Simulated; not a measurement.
A 6-atom cell of RbAlF4 started from a crystallographic database, relaxed with r2SCAN in a plane-wave code. It is tetragonal, P4/mmm (No. 123); a = 3.658 Å, c = 6.265 Å in the conventional setting, 13.97 Å³ an atom. Rb has 8 F at 2.93 Å; Al has 6 F at 1.76–1.83 Å; F has 2 Al at 1.83 Å; F has 1 Al at 1.76 Å and 4 Rb at 2.93 Å.

The axes x, y and z are those of this cell:
```
Rb Al F
1.0
     3.65809    0.00000    0.00000
     0.00000    3.65809    0.00000
     0.00000    0.00000    6.26453
Rb Al F
1 1 4
Direct
  0.50000 0.50000 0.50000
  0.00000 0.00000 0.00000
  0.50000 0.00000 0.00000
  0.00000 0.50000 0.00000
  0.00000 0.00000 0.28140
  0.00000 0.00000 0.71860
```

Unstrained: PBE gives an indirect gap of 7.196 eV, from X to Γ; the least direct gap is 7.631 eV at Γ. With r2SCAN the valence top lies at X and the conduction bottom at Γ, 8.062 eV higher; the smallest vertical gap, at Γ, is 8.487 eV. HSE06 gives an indirect gap of 9.409 eV, from A to Γ; the least direct gap is 9.833 eV at Γ. Meshes: PBE 8×8×4, r2SCAN 8×8×4, HSE06 4×4×2. Strains are changes of length per length. After each strain the atoms were relaxed again with r2SCAN in this cell and within any symmetry left, so distortions that break it or need a larger cell weren't tested; points keep the names that they have in the unstrained zone. No spin polarisation and no zero-point or thermal motion.

(1) Estimate what epitaxial -5.26 % in the xy plane, free normal strain +3.87 % does to the gap.

(2) Estimate what isotropic +3.06 % on every length does to the gap.

(3) Apply isotropic +1.36 % on every length. How far does the gap move, against the unstrained cell?

(4) Order the strained cells by their HSE06 gap, smallest first.
A. epitaxial -5.26 % in the xy plane
B. isotropic +3.06 % on every length
C. isotropic +1.36 % on every length

## Answers

(1) PBE: the gap goes from 7.196 to 7.658 eV (+0.462 eV); the edges move from X → Γ to A → Γ. r2SCAN: the gap goes from 8.062 to 8.493 eV (+0.431 eV); the edges move from X → Γ to A → Γ. HSE06: the gap goes from 9.409 to 9.861 eV (+0.452 eV). The r2SCAN energy rises by 53.1 meV an atom.

(2) PBE: the gap goes from 7.196 to 6.656 eV (-0.540 eV). r2SCAN: the gap goes from 8.062 to 7.534 eV (-0.528 eV). HSE06: the gap goes from 9.409 to 8.847 eV (-0.562 eV); the edges move from A → Γ to X → Γ. The r2SCAN energy rises by 21.8 meV an atom.

(3) PBE: the gap goes from 7.196 to 6.955 eV (-0.241 eV). r2SCAN: the gap goes from 8.062 to 7.826 eV (-0.236 eV). HSE06: the gap goes from 9.409 to 9.159 eV (-0.250 eV); the edges move from A → Γ to X → Γ. The r2SCAN energy rises by 4.6 meV an atom.

(4) B (8.85 eV), C (9.16 eV), A (9.86 eV).

The runs are scalar-relativistic, without spin-orbit coupling.

The meshes of the hybrids are coarse, so their gaps aren't converged to the digits shown.

Wall time of the runs with 6 atoms in the input: PBE single point (4 runs), 1.8 to 2 s each; r2SCAN single point (4 runs), 4.4 to 4.9 s each; HSE06 single point (4 runs), 16 to 18 s each. They ran on 4 threads of Arm Neoverse V1. Launch command: `dft run input.yaml --threads 4 --pin off --max-ram 4608MiB --backend cpu --events-out ev --progress --plain --runs-dir out`. The times give a sense of scale, and aren't a controlled comparison. The hosts were shared, so the times are rough. The program was a development build.
